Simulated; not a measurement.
# ZnCdS₂: short molecular dynamics at 1800 K

Theory: DFT PBE, scalar-relativistic, plane waves, PAW. The runs took a 420 eV cutoff, a shifted (0.5, 0.5, 0.5 steps) 2×2×2 mesh and Fermi–Dirac smearing (0.16 eV). The mesh is coarse. No spin polarisation.

16 atoms, starting at 1.06 times the perfect crystal's volume (space group P-4m2, the cell as given, not relaxed at this level); Langevin thermostat at 1800 K (friction 0.02 fs⁻¹), fixed cell; 26 steps of 6 fs. The run is short and not equilibrated. The time step is on the long side.

First frame:

```yaml
crystal:
  lattice:
    - [0.00000, -8.06382, 0.00000]
    - [8.06382, 0.00000, 0.00000]
    - [-4.03191, 4.03191, 5.83128]
  atoms:
    - { symbol: Zn, position: [0.75000, 0.25000, 0.50000] }
    - { symbol: Zn, position: [0.25000, 0.25000, 0.50000] }
    - { symbol: Zn, position: [0.75000, 0.75000, 0.50000] }
    - { symbol: Zn, position: [0.25000, 0.75000, 0.50000] }
    - { symbol: Cd, position: [0.25000, 0.25000, 0.00000] }
    - { symbol: Cd, position: [0.75000, 0.25000, 0.00000] }
    - { symbol: Cd, position: [0.25000, 0.75000, 0.00000] }
    - { symbol: Cd, position: [0.75000, 0.75000, 0.00000] }
    - { symbol: S, position: [0.63821, 0.38821, 0.27642] }
    - { symbol: S, position: [0.13821, 0.38821, 0.27642] }
    - { symbol: S, position: [0.63821, 0.88821, 0.27642] }
    - { symbol: S, position: [0.13821, 0.88821, 0.27642] }
    - { symbol: S, position: [0.61179, 0.36179, 0.72358] }
    - { symbol: S, position: [0.11179, 0.36179, 0.72358] }
    - { symbol: S, position: [0.61179, 0.86179, 0.72358] }
    - { symbol: S, position: [0.11179, 0.86179, 0.72358] }
```

```
Mean temperature over the second half                                                                                                                                                                                                                                                  : 1512 K
Mean pressure over the second half (kinetic part included)                                                                                                                                                                                                                             : 0.8 GPa
Mean potential energy above the perfect crystal (as given, at volume ratio 1; besides heat the difference comes from the volume, 6 % larger, and the crystal's own forces of up to 0.07 eV/Å and pressure of 1.6 GPa; its own run had another smearing, without effect beside its gap) : 156 meV/atom
Mean-square drift of Cd from first to last step (mean shift of all atoms removed)                                                                                                                                                                                                      : 0.15 Å²
Mean-square drift of S from first to last step (mean shift of all atoms removed)                                                                                                                                                                                                       : 0.10 Å²
Mean-square drift of Zn from first to last step (mean shift of all atoms removed)                                                                                                                                                                                                      : 0.12 Å²
```

Pair distribution functions g(r), second half of the run, up to half the cell's height:

```tsv
r (Å)	Cd-S	S-Zn
1.95	0.0	0.0
2.05	0.0	1.3
2.15	0.0	3.1
2.25	0.0	4.7
2.35	1.9	5.2
2.45	4.4	4.4
2.55	8.4	2.8
2.65	3.5	2.6
2.75	2.0	0.8
2.85	1.3	1.2
```

Along the run (potential energy from its first value; pressure with the kinetic part):

| t (fs) | T (K) | ΔE_pot (meV/atom) | P (GPa) |
| --- | --- | --- | --- |
| 0.0 | 1688 | 0.0 | -0.9 |
| 6.0 | 1770 | 10.1 | -0.7 |
| 12.0 | 1467 | 39.7 | -0.5 |
| 18.0 | 1081 | 76.9 | -0.2 |
| 24.0 | 904 | 105.2 | 0.2 |
| 30.0 | 813 | 121.4 | 0.4 |
| 36.0 | 1191 | 130.5 | 0.8 |
| 42.0 | 981 | 134.5 | 0.7 |
| 48.0 | 1170 | 130.5 | 0.7 |
| 54.0 | 1148 | 122.5 | 0.6 |
| 60.0 | 1108 | 113.1 | 0.5 |
| 66.0 | 1305 | 105.6 | 0.7 |
| 72.0 | 1566 | 98.5 | 0.8 |
| 78.0 | 1678 | 93.1 | 0.8 |
| 84.0 | 1034 | 96.8 | 0.4 |
| 90.0 | 1440 | 105.1 | 0.7 |
| 96.0 | 1404 | 118.9 | 0.8 |
| 102.0 | 1954 | 138.9 | 1.4 |
| 108.0 | 1380 | 165.3 | 1.4 |
| 114.0 | 1541 | 190.7 | 1.8 |
| 120.0 | 1359 | 202.5 | 1.6 |
| 126.0 | 1536 | 198.4 | 1.4 |
| 132.0 | 1895 | 186.7 | 1.1 |
| 138.0 | 1767 | 175.6 | 0.6 |
| 144.0 | 1284 | 169.6 | -0.1 |
| 150.0 | 1362 | 157.5 | -0.5 |
| 156.0 | 1531 | 146.1 | -0.7 |

Cost: 1 run of about 18 core-minutes (earlier runs that led there not counted), on Arm Neoverse N1 (shared hosts).